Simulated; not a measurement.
Input

```yaml
crystal:
  lattice:
    - [0.0, 2.5673885266, 2.5673885266]
    - [2.5673885266, 0.0, 2.5673885266]
    - [2.5673885266, 2.5673885266, 0.0]
  atoms:
    - { symbol: Th, position: [0.0, 0.0, 0.0] }
hamiltonian:
  xc: pbesol
  pseudopotentials:
    kind: paw_fr
    paw:
      Th: "pseudopotentials/Th.paw"
basis:
  ecutwfc: 420
  fft_grid_basis: typed
kpoints:
  mp_grid: { grid: [11, 11, 11], shift: [0, 0, 0] }
magnetization:
  noncollinear: true
  spin_orbit: true
scf:
  occupations: { method: fermi_dirac, width: 0.1 }
```

Terminal output

```
Warning: the record states the generating functional pbe (its physics header spells it `PBE`), which answers neither for hamiltonian.xc's functional nor for the pbesol family's — results may be inconsistent (PPs are generated against a specific XC)
Engine: dft, x86_64-unknown-linux-gnu
Pseudopotentials: kind: paw_fr
Pseudopotential: Th, paw_fr, valence charge 12, recommended cutoff 420 eV (normal) 
Functional definition: PBEsol
  exchange = pbesol_x
  correlation = pbesol_c
non-collinear run that drives no moment, with spin-orbit: no starting moment large enough to seed its density (crystal.atoms[].spin), no starting occupations that ask for one, no magnetisation constraint and no magnetic field, so the semilocal B_xc is pinned to zero
Crystal: 1 atoms, lattice volume = 33.846 Å³
Basis set: ecut = 420 eV, 645 PW (Γ)
Bands: 20, of which v1, the nominal top of the filled ones, is band 12 counted from 1 (11 counted from 0)
Symmetry: 48 space group operations + 48 with time reversal
Magnetic group: BNS 225.117 (UNI 1619), of the structure as read, at distance tolerance 3.2e-5 Å
k-points: 56 of 1331
Projection manifold: j_resolved (fully-relativistic pseudo-atomic orbitals)
Non-local potential: Th, projectors of the file, l = 0: 3, l = 1: 4, l = 2: 4, l = 3: 6
PAW form: soft (Blöchl's): semilocal exchange-correlation on the pseudo side does not see the compensation charge
PAW frozen core: Th, regenerated for the run's functional, and the local potential with it (the file was generated under x = pbe(κ = 0.804, μ = 0.2195149727645171), c = pbe(β = 0.06672455060314922))
PAW one-centre angular grid: Th, 590 points (default); XC on 64 Gauss nodes
Initial density: superposition of atomic densities (chi_scale 0.1, normalization cell)
Initial wavefunctions: pseudopotential atomic-orbital guess
Functional: x = pbesol(κ = 0.804, μ = 0.12345679012345678), c = pbesol(β = 0.046)
SCF iter   1: F=—  HF=-13127.919170 eV  |F-HF|=—  |Δ(HF+E_count)|=         —  Δρ=2.83e-2  dr2=4.32e-1  dr2_m=0.00e0 (ungated)  ethr=3.10e-3  |M|=0.00e0 ∫|m|=0.00e0 μB  |m|>n=0.0e0 m-floor=0.0e0 τ_xc=0.0e0  β_m=0.30  ⟨swp⟩=4.2  Hψ=3080  notcnv=0
SCF iter   2: F=—  HF=-13127.838415 eV  |F-HF|=—  |Δ(HF+E_count)|=   8.08e-2  Δρ=2.12e-2  dr2=2.46e-1  dr2_m=0.00e0 (ungated)  ethr=3.10e-3  |M|=0.00e0 ∫|m|=0.00e0 μB  |m|>n=0.0e0 m-floor=0.0e0 τ_xc=0.0e0  β_m=0.65  ⟨swp⟩=2.3  Hψ=992  notcnv=0
SCF iter   3: F=—  HF=-13127.729488 eV  |F-HF|=—  |Δ(HF+E_count)|=   1.09e-1  Δρ=2.83e-3  dr2=2.44e-3  dr2_m=0.00e0 (ungated)  ethr=2.05e-3  |M|=0.00e0 ∫|m|=0.00e0 μB  |m|>n=0.0e0 m-floor=0.0e0 τ_xc=0.0e0  β_m=0.81  ⟨swp⟩=3.3  Hψ=1299  notcnv=0
SCF iter   4: F=—  HF=-13127.729963 eV  |F-HF|=—  |Δ(HF+E_count)|=   4.75e-4  Δρ=7.15e-4  dr2=2.91e-4  dr2_m=0.00e0 (ungated)  ethr=2.03e-5  |M|=0.00e0 ∫|m|=0.00e0 μB  |m|>n=0.0e0 m-floor=0.0e0 τ_xc=0.0e0  β_m=0.79  ⟨swp⟩=2.0  Hψ=1136  notcnv=0
SCF iter   5: F=—  HF=-13127.729840 eV  |F-HF|=—  |Δ(HF+E_count)|=   1.23e-4  Δρ=5.41e-5  dr2=1.41e-6  dr2_m=0.00e0 (ungated)  ethr=2.42e-6  |M|=0.00e0 ∫|m|=0.00e0 μB  |m|>n=0.0e0 m-floor=0.0e0 τ_xc=0.0e0  β_m=0.85  ⟨swp⟩=2.6  Hψ=921  notcnv=0
SCF iter   6: F=—  HF=-13127.729841 eV  |F-HF|=—  |Δ(HF+E_count)|=   3.47e-7  Δρ=9.99e-6  dr2=5.70e-8  dr2_m=0.00e0 (ungated)  ethr=8.33e-10  |M|=0.00e0 ∫|m|=0.00e0 μB  |m|>n=0.0e0 m-floor=0.0e0 τ_xc=0.0e0  β_m=0.84  ⟨swp⟩=3.0  Hψ=1438  notcnv=0
SCF iter   7: F=-13127.729841 eV  HF=-13127.729841 eV  |F-HF|=3.86e-10  |Δ(HF+E_count)|=   2.10e-8  Δρ=9.39e-7  dr2=4.68e-10  dr2_m=0.00e0 (ungated)  ethr=4.75e-10  |M|=0.00e0 ∫|m|=0.00e0 μB  |m|>n=0.0e0 m-floor=0.0e0 τ_xc=0.0e0  ⟨swp⟩=1.0  Hψ=1753  notcnv=0
SCF 1 converged in 7 iterations: F = -13127.729841 eV  dr2 = 4.68e-10
SCF converged after 7 iterations
Magnetization: |M| = 0.0000 μB,  M = (+0.0000, +0.0000, +0.0000) μB
Absolute magnetization: 0.0000 μB (∫|m|)
  site 0: m = (+0.0000, +0.0000, +0.0000) μB, |m| = 0.0000 μB  (R = 1.50 Å)
Free energy (F): -13127.729841 eV
Harris-Foulkes:  -13127.729841 eV  (|F-HF|=3.86e-10)
Internal energy: -13127.683939 eV  (E = F + TS)
E sigma→0 (E₀):  -13127.706890 eV
Entropy (-TS):   -0.045902 eV (-45.902 meV/atom)
Fermi energy:    14.718904 eV
--- Per-component energies (eV) ---
  E_band       = -15.668820
  E_kinetic    = 226.013862
  E_local      = -341.107280  (includes V_loc(G=0)·N_el)
  E_nonlocal   = 156.542556
  E_hartree    = 83.873465
  E_xc         = -386.589592
  E_vxc        = -177.424891  (∫ρ·V_xc dr)
  E_paw        = -11940.813322  (= ΣΔE_a)
  E_vpaw       = -47.440374  (= ΣTr[D̂ρ^β])
  E_aug_tail   = -0.000001  (compensation charges beyond the density's cutoff)
  E_ewald      = -925.739894
  E_core_change = 0.136269  (= ΣΔE_core)
  E_smearing   = -0.045902  (= −TS)
  E_closure    = 0.000000  (closes the sum)
  Σ components = -13127.729841   (vs F -13127.729841, Δ=0.00e0)
```

Timing: the run behind this needed 2.9 s (wall time) on 4 threads (processor not recorded). The program was a development build.
